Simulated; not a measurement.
# Defects and dopants in LaB2Rh2C

Calculated with a plane-wave PAW code (scalar-relativistic, PAW set soft_2), not measured. The host crystal, relaxed (Kohn–Sham gap 0.00 eV):

```xyz
6
Lattice="-1.9253 1.9253 5.1330 1.9253 -1.9253 5.1330 1.9253 1.9253 -5.1330" Properties=species:S:1:pos:R:3 pbc="T T T"
B     0.0000    0.0000    3.6303
B     0.0000    0.0000    6.6357
C     0.0000    0.0000    5.1330
La    0.0000    0.0000    0.0000
Rh    1.9253    0.0000    2.5665
Rh    0.0000    1.9253    2.5665
```

Atoms are relaxed in small periodic supercells at the host's cell. Formation energies are those of the neutral defect, with atoms from and to the elements' standard states and no corrections; they are left out where an element with a U changes, an open 4f shell is known to end too high at times, atoms moved far or the cell holds a carrier in a band. Distances are those to the atoms of the nearest element, out to 1.25 times the shortest (mean and range); atoms of other elements can lie among them. They are left out where the atom moved off its site or the cell is too small to hold the shell. Moments under 0.05 μB aren't shown.

| defect | method | host atoms | formation energy (eV) | moment on the added atom (μB) | nearest element, host → defect (Å) | notes |
| --- | --- | --- | --- | --- | --- | --- |
| La on a B site + B on a La site | PBEsol | 30 | – | – | – | b c |
| Mn on a C site | PBEsol | 30 | – | 2.78 | – | b c d |
| C vacancy | PBEsol | 30 | -0.16 | – | 2 B: 1.50 → 1.92 | a |
| Rh vacancy | PBEsol | 30 | ? | – | ? | a |

Notes: a, atoms kept the symmetry of the start, so a distorted state could lie lower; b, atoms moved by 0.8 Å or more, so the name tells the start and not the end, and no energy is given; c, one start alone; d, state may not be the lowest.

Q: Fill in the withheld row.

A: formation energy (eV): 2.03; nearest element, host → defect (Å): 4 B: 2.20 → 2.37.

Caveats: small cells.

Wall time of the runs, where recorded: PBEsol single point (4 runs, 30 atoms), 9.1 to 16 s each; PBEsol cell relaxation (8 runs, 6 atoms), 8.6 to 25 s each; PBEsol relaxation (4 runs, 29 to 30 atoms), 63 s to 43 min each. They ran on 8 threads of various Arm Neoverse processors. Launch command: `dft run input.yaml --threads 8 --pin off --max-ram 14336MiB --backend cpu --events-out ev --progress --plain --runs-dir out`. Each time covers all that its run computed. The machines were shared, and the program was a development build.
